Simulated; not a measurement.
RbAu, DFT, PBEsol, all-electron PAW with datasets made for the crystal, scalar-relativistic, run on 1 thread of Arm Neoverse V2 on a shared host.

The cell is a measured one (Crystallography Open Database entry 1517938); the temperature and pressure of the measurement aren't taken into account, and nothing was relaxed. The listed cell was then made from it by scaling, straining or moving an atom.

Command: `dft run input.yaml --threads 1 --pin off --max-ram 3072MiB --backend cpu --events-out ev --progress --plain --runs-dir out`

```yaml
crystal:
  lattice:
    - [4.084294212, 0.0, 0.0]
    - [0.0, 4.084294212, 0.0]
    - [0.0, 0.0, 4.084294212]
  atoms:
    - { symbol: Rb, position: [0.5, 0.5, 0.5] }
    - { symbol: Au, position: [0.0, 0.0, 0.0] }
kpoints:
  mp_grid: { grid: [9, 9, 9] }
scf:
  occupations: { method: fermi_dirac, width: 0.05 }
hamiltonian:
  xc: pbesol
  pseudopotentials: { kind: all_electron, datasets: crystal }
output:
  forces: true
  stress: true
  eigenvalues: true
  efg: { contact_densities: true }
```

(1) How large is the problem that the program sets up?

(2) Estimate the wall time and the peak memory.

(3) And the same cell and mesh by frozen-core PAW, asked for forces, stress, eigenvalues, efg, on the same hardware?

Results:

(1) 35 irreducible k-points, 587 plane waves at Γ, 14 bands.

(2) 6.6 s of wall time for 9 SCF iterations, with a peak of 0.48 GiB. Times on shared machines scatter by tens of per cent.

(3) 4.2 s, peak memory 0.38 GiB.
